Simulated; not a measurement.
**CaZn$_{3}$ under strains and displacements**

Theory: DFT PBE, scalar-relativistic, plane waves, PAW.

Plane waves to 420 eV, a k mesh through Γ of 10×10×10 on the computed 4-atom cell and Gaussian smearing (0.10 eV); no spin polarisation.

Reference cell:

```xyz
4
Lattice="4.3348 0.0000 0.0000 0.0000 4.3348 0.0000 0.0000 0.0000 4.3348" Properties=species:S:1:pos:R:3 pbc="T T T"
Ca    0.0000    0.0000    0.0000
Zn    2.1674    2.1674    0.0000
Zn    2.1674    0.0000    2.1674
Zn    0.0000    2.1674    2.1674
```

Each variant moves atoms of this cell by the vectors given, if any (Å), and then applies a symmetric strain (tensor components, Cartesian axes). The reference cell isn't relaxed at this level. Energies are per atom at zero smearing, counted from the lowest variant. Pressure is positive in compression.

1. strain (xx yy zz yz xz xy, %) 3.90 3.90 3.90 0.00 0.00 0.00
2. strain (xx yy zz yz xz xy, %) -0.99 -0.99 -0.99 0.00 0.00 0.00
3. strain (xx yy zz yz xz xy, %) 4.21 4.21 4.21 0.00 0.00 0.00

| result | ΔE (meV/atom) | P (GPa) |
| --- | --- | --- |
| A | 29.1 | -3.60 |
| B | 33.8 | -3.79 |
| C | 0.0 | 1.29 |

Q: Which variant gave which result?

A: A is 1, B is 3, C is 2. The pressure falls as the cell grows: from the smallest volume to the largest the variants are 2, 1, 3.

Timing: 3 timed runs behind this (PBE single point; inputs of 4 atoms) needed 13 to 21 s of wall time each, on one thread (processor not recorded). Launch command: `dft run input.yaml --threads 1 --pin off --max-ram 1331MiB --backend cpu --events-out ev --progress --plain --runs-dir out`. The program was a development build.
